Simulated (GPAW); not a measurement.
# GaGeTe (R-3m) in GPAW: single point with TB-mBJ

Aim: the single point of GaGeTe with TB-mBJ.

All numbers are computed with GPAW 26.7.0; they aren't measurements. Logs are shortened: lines on timing, memory, paths and dates and some standing lists are left out, and cuts for length are marked. The log counts tension as positive stress, the text compression.

## 1. Starting point

Symmetry: R-3m, No. 166, trigonal system. The conventional cell has a = 4.072 Å, b = 4.072 Å, c = 36.015 Å, α = 90.00°, β = 90.00°, γ = 120.00°. Around Te (site symmetry 3m) lie 3 Ga at 2.67 Å. Around Ge (site symmetry 3m) lie 1 Ga at 2.44 Å and 3 Ge at 2.48 Å. Ga (site symmetry 3m) is surrounded by 1 Ge at 2.44 Å and 3 Te at 2.67 Å.

The cell is a database's computed one.

## 2. Single point, TB-mBJ

run.py reads:

```python
from ase import Atoms
from ase.dft.bandgap import bandgap
from ase.io import write
from ase.parallel import parprint
from gpaw import GPAW, PW

atoms = Atoms(['Te', 'Te', 'Ge', 'Ge', 'Ga', 'Ga'],
              cell=[[2.0360825463, 1.1755328062, 12.0049082522],
                    [-2.0360825463, 1.1755328062, 12.0049082522],
                    [0.0, -2.3510656124, 12.0049082522]],
              scaled_positions=[[0.88636525, 0.88636525, 0.88636525],
                                [0.11363475, 0.11363475, 0.11363475],
                                [0.67776313, 0.67776313, 0.67776313],
                                [0.32223687, 0.32223687, 0.32223687],
                                [0.74540703, 0.74540703, 0.74540703],
                                [0.25459297, 0.25459297, 0.25459297]],
              pbc=True)

calc = GPAW(mode=PW(600),
            xc='TB09',
            kpts={'size': (6, 6, 6), 'gamma': True},
            occupations={'name': 'fermi-dirac', 'width': 0.05},
            nbands=27,
            convergence={'density': 1e-05, 'energy': 1e-05},
            eigensolver='cg',
            maxiter=150,
            txt='gpaw.txt')
atoms.calc = calc
energy = atoms.get_potential_energy()
calc.write('gs.gpw')
write('result.traj', atoms)
parprint('Fermi level:', round(calc.get_fermi_level(), 4), 'eV')
parprint(f'Gap: {bandgap(calc)[0]:.4f} eV, direct: {bandgap(calc, direct=True)[0]:.4f} eV')
```

Potentials or basis: GPAW PAW data sets for LDA (gpaw-data 1.2.1), pw.

On the command line:

```console
$ OMP_NUM_THREADS=1 mpirun -n 4 gpaw python run.py
```

gpaw.txt:

```text
___ ___ ___ _ _ _
 |   |   |_  | | | |
 | | | | | . | | | |
 |__ |  _|___|_____|  26.7.0
 |___|_|

Input parameters:
  convergence: {density: 1e-05,
                energy: 1e-05}
  eigensolver: cg
  kpts: {gamma: True,
         size: (6, 6, 6)}
  maxiter: 150
  mode: {ecut: 600.0,
         name: pw}
  nbands: 27
  occupations: {name: fermi-dirac,
                width: 0.05}
  xc: TB09

System changes: positions, numbers, cell, pbc, initial_charges, initial_magmoms

Initialize ...

species:
  Te:
    name:    Tellurium
    Z:       52.0
    valence: 6
    core:    46
    charge:  0.0  # [|e|]
    compensation charges:
      type: gauss
      rc: 0.36  # [Å]
      lmax: 2
    cutoffs:
      filter: 2.09  # [Å]
      core: 3.17  # [Å]
    projectors
    | kind |    occ | energy [eV] | rcut [Å] |
    |------|--------|-------------|----------|
    |   5s |  2.000 |     -15.337 |    1.180 |
    |   5p |  4.000 |      -6.113 |    1.196 |
    |    s |        |      11.875 |    1.180 |
    |    p |        |      21.098 |    1.196 |
    |    d |        |       0.000 |    1.238 |

    Using partial waves for Te as LCAO basis

  Ge:
    name:    Germanium
    Z:       32.0
    valence: 4
    core:    28
    charge:  0.0  # [|e|]
    compensation charges:
      type: gauss
      rc: 0.32  # [Å]
      lmax: 2
    cutoffs:
      filter: 1.77  # [Å]
      core: 3.42  # [Å]
    projectors
    | kind |    occ | energy [eV] | rcut [Å] |
    |------|--------|-------------|----------|
    |   4s |  2.000 |     -11.940 |    1.005 |
    |   4p |  2.000 |      -4.047 |    1.005 |
    |    s |        |      15.272 |    1.005 |
    |    p |        |      23.164 |    1.005 |
    |    d |        |       0.000 |    1.005 |

    Using partial waves for Ge as LCAO basis

  Ga:
    name:    Gallium
    Z:       31.0
    valence: 3
    core:    28
    charge:  0.0  # [|e|]
    compensation charges:
      type: gauss
      rc: 0.37  # [Å]
      lmax: 2
    cutoffs:
      filter: 2.06  # [Å]
      core: 4.17  # [Å]
    projectors
    | kind |    occ | energy [eV] | rcut [Å] |
    |------|--------|-------------|----------|
    |   4s |  2.000 |      -9.167 |    1.164 |
    |   4p |  1.000 |      -2.734 |    1.164 |
    |    s |        |      18.045 |    1.164 |
    |    p |        |      24.478 |    1.164 |
    |    d |        |       0.000 |    1.164 |

    Using partial waves for Ga as LCAO basis

Reference energy: -588926.739921  # eV

Spin-paired calculation

Convergence criteria:
 Maximum [total energy] change in last 3 cyles: 1e-05 eV / valence electron
 Maximum integral of absolute [dens]ity change: 1e-05 electrons / valence electron
 Maximum integral of absolute [eigenst]ate change: 4e-08 eV^2 / valence electron
 Maximum number of scf [iter]ations: 150
 (Square brackets indicate name in SCF output, whereas a 'c' in
 the SCF output indicates the quantity has converged.)

Symmetries present (total): 12

  ( 1  0  0)  ( 1  0  0)  ( 0  1  0)  ( 0  1  0)  ( 0  0  1)  ( 0  0  1)
  ( 0  1  0)  ( 0  0  1)  ( 1  0  0)  ( 0  0  1)  ( 1  0  0)  ( 0  1  0)
  ( 0  0  1)  ( 0  1  0)  ( 0  0  1)  ( 1  0  0)  ( 0  1  0)  ( 1  0  0)

  ( 0  0 -1)  ( 0  0 -1)  ( 0 -1  0)  ( 0 -1  0)  (-1  0  0)  (-1  0  0)
  ( 0 -1  0)  (-1  0  0)  ( 0  0 -1)  (-1  0  0)  ( 0  0 -1)  ( 0 -1  0)
  (-1  0  0)  ( 0 -1  0)  (-1  0  0)  ( 0  0 -1)  ( 0 -1  0)  ( 0  0 -1)

216 k-points: 6 x 6 x 6 Monkhorst-Pack grid + [1/12,1/12,1/12]
32 k-points in the irreducible part of the Brillouin zone
       k-points in crystal coordinates                weights
   0:     0.00000000    0.00000000    0.00000000          1/216
   1:     0.16666667    0.00000000   -0.16666667          6/216
   2:     0.16666667    0.00000000    0.00000000          6/216
   3:     0.16666667    0.16666667   -0.16666667          6/216
   4:     0.16666667    0.16666667    0.00000000          6/216
   5:     0.16666667    0.16666667    0.16666667          2/216
   6:     0.33333333   -0.16666667   -0.16666667          6/216
   7:     0.33333333    0.00000000   -0.33333333          6/216
   8:     0.33333333    0.00000000   -0.16666667         12/216
   9:     0.33333333    0.00000000    0.00000000          6/216
          ...
  31:     0.50000000    0.50000000    0.50000000          1/216

Wave functions: Plane wave expansion
  Cutoff energy: 600.000 eV
  Number of coefficients (min, max): 5714, 5777
  Pulay-stress correction: 0.000000 eV/Ang^3 (de/decut=0.000000)
  Using FFTW library
  ScaLapack parameters: grid=1x1, blocksize=None
  Wavefunction extrapolation:
    Improved wavefunction reuse through dual PAW basis

Occupation numbers: Fermi-Dirac:
  width: 0.0500  # eV

Eigensolver
   CG(niter=4, rtol=3.0e-01)

Densities:
  Coarse grid: 70*70*70 grid
  Fine grid: 140*140*140 grid
  Total Charge: 0.000000

Density mixing:
  Method: separate
  Backend: msr1
  Linear mixing parameter: 0.05
  old densities: 10
  Width of damping distribution: 1.1
  Damping of long wavelength oscillations: 20

Hamiltonian:
  XC and Coulomb potentials evaluated on a 140*140*140 grid
  Using the TB09 Exchange-Correlation functional
  External potential:
    NoExternalPotential

XC parameters: TB09 with 2 nearest neighbor stencil

Parallelization over k-points: 4

Number of atoms: 6
Number of atomic orbitals: 24
Number of bands in calculation: 27
Number of valence electrons: 26
Bands to converge: occupied

... initialized

Initializing position-dependent things.

Density initialized from atomic densities
Creating initial wave functions:
  24 bands from LCAO basis set
  3 bands from random numbers

       Te

       Ga

       Ge

       Ge

       Ga

       Te

Atomic positions and initial magnetic moments

Positions:
   0 Te    -0.000000    0.000000   31.922201    ( 0.0000,  0.0000,  0.0000)
   1 Te    -0.000000   -0.000000    4.092524    ( 0.0000,  0.0000,  0.0000)
   2 Ge     0.000000   -0.000000   24.409453    ( 0.0000,  0.0000,  0.0000)
   3 Ge     0.000000    0.000000   11.605272    ( 0.0000,  0.0000,  0.0000)
   4 Ga    -0.000000   -0.000000   26.845629    ( 0.0000,  0.0000,  0.0000)
   5 Ga    -0.000000   -0.000000    9.169096    ( 0.0000,  0.0000,  0.0000)

Unit cell:
           periodic     x           y           z      points  spacing
  1. axis:    yes    2.036083    1.175533   12.004908    70     0.0501
  2. axis:    yes   -2.036083    1.175533   12.004908    70     0.0501
  3. axis:    yes    0.000000   -2.351066   12.004908    70     0.0501

  Lengths:  12.232961  12.232961  12.232961
  Angles:   19.162066  19.162066  19.162066

Effective grid spacing dv^(1/3) = 0.0795

iter:   1 17350.537306
iter:   2 17349.525923   +0.66  -0.82
iter:   3 17352.928541   -0.05  -0.83
iter:   4 17358.778189   -0.70  -0.96
iter:   5 17366.053007   -0.63  -1.19
iter:   6 17366.728900   -1.18  -1.33
iter:   7 17367.563439   -1.78  -1.38
iter:   8 17363.916572   -1.90  -1.35
iter:   9 17363.836718   -2.19  -1.52
iter:  10 17363.346229   -3.20  -1.52
iter:  11 17362.653719   -2.60  -1.58
iter:  12 17359.510005   -1.62  -1.67
iter:  13 17359.721909   -2.09  -2.30
iter:  14 17359.574551   -2.52  -2.41
iter:  15 17359.539111   -3.24  -2.39
iter:  16 17359.616306   -3.52  -2.89
iter:  17 17359.539857   -3.98  -3.16
iter:  18 17359.619117   -4.63  -3.25
iter:  19 17359.612327   -5.04  -3.73
iter:  20 17359.618728   -5.65  -3.66
iter:  21 17359.620078   -6.15  -4.45
iter:  22 17359.616918   -7.01  -4.48
iter:  23 17359.617452   -7.16  -4.85
iter:  24 17359.617554   -7.65c -5.08c
iter:  25 17359.617552c  -8.45c -4.93
iter:  26 17359.617743c  -8.32c -5.16c

Converged after 26 iterations.

Dipole moment: (0.000000, 0.000000, -0.000000) |e|*Ang

Energy contributions relative to reference atoms: (reference = -588926.739921)

Kinetic:         -5.450177
Potential:      +10.426004
External:        +0.000000
XC:            +17355.741559
Entropy (-ST):   -0.000001
Local:           -1.099643
SIC:             +0.000000
--------------------------
Free energy:   +17359.617743
Extrapolated:  +17359.617743

Showing only first 2 kpts
 Kpt  Band  Eigenvalues  Occupancy
  0    11      4.04195    2.00000
  0    12      4.04196    2.00000
  0    13      5.75183    0.00001
  0    14      6.50462    0.00000

  1    11      3.05740    2.00000
  1    12      3.76053    2.00000
  1    13      6.88160    0.00000
  1    14      7.51476    0.00000

Fermi level: 5.15088

Gap: 0.965 eV
Transition (v -> c):
  (s=0, k=31, n=12, [0.50, 0.50, 0.50]) -> (s=0, k=31, n=13, [0.50, 0.50, 0.50])
No difference between direct/indirect transitions
Writing to gs.gpw (mode='')
```

stdout:

```text
Fermi level: 5.1509 eV
Gap: 0.9646 eV, direct: 0.9646 eV
```

Run time: 5.1 min. Hardware: 4 MPI ranks of Arm Neoverse V2, shared host; peak memory 0.88 GiB.

What came out:

```yaml
Band_gap_on_the_k_mesh: 0.96 eV, direct
```

Caveat: a model potential gives levels but no total energy; spin-orbit coupling is left out, which moves the levels of the heavy elements. A k mesh can miss the band edges.
